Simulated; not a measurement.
# K2WO4: reading a single point

```
CELL_PARAMETERS angstrom
0.00000 6.19787 0.00000
6.28924 -3.09893 0.00000
3.35968 0.00000 -6.90060
ATOMIC_POSITIONS crystal
O 0.33600 0.67200 0.62300
O 0.66400 0.32800 0.37700
W 0.17550 0.35100 0.77250
W 0.82450 0.64900 0.22750
O 0.08400 0.16800 0.64900
O 0.91600 0.83200 0.35100
O 0.38000 0.28200 0.92600
O 0.09800 0.71800 0.07400
O 0.62000 0.71800 0.07400
O 0.90200 0.28200 0.92600
K 0.84600 0.69200 0.74100
K 0.15400 0.30800 0.25900
K 0.51000 0.02000 0.76500
K 0.49000 0.98000 0.23500
```

Method: PBE, no spin polarisation; PAW, plane waves to 420 eV, 5×5×4 Γ-centred mesh, fermi-dirac occupations (width 0.1 eV), atoms fixed.

**Question.** Is it stable against the elements?

**Answer.** -2.21 eV an atom against the elements' usual phases (free molecules for gases, crystals otherwise, with no correction for O₂ or N₂), so it is bound against them; other compounds may still compete. Relaxing would lower it.

**Question.** What is the character of the valence top and the conduction bottom?

**Answer.** Within 0.7 eV of the edges, the states project mainly on O p (98 %) below the gap and on W d (53 %) and O p (33 %) above it.

**Question.** Describe some of the short contacts.

**Answer.** W–O at 1.78 Å: least valence density 1.53 e/Å³ and ELF 0.36 there. K–O at 2.73 Å: least valence density 0.11 e/Å³ and ELF 0.04 there, a closed-shell (ionic or weak) contact. Both are smooth PAW fields, read partly inside the augmentation spheres.

**Question.** Is there a gap, and of what kind?

**Answer.** The gap is 4.31 eV, indirect (the least direct gap found is 4.47 eV).

**Question.** Give the Bader charges.

**Answer.** Bader charges in e: K +0.87, W +2.71, O -1.14 to -1.10. In the mean W gives up most and O takes most.

Origin: a database entry at a rescaled volume. Caveats: no spin-orbit coupling, which can shift this gap by tenths of an eV; forces this large suggest misplaced atoms in the database entry; atoms or cell far from equilibrium.

Time and hardware: the run behind this (14 atoms in its input) needed 2.8 min of wall time on one thread (processor not recorded). The program was a development build.
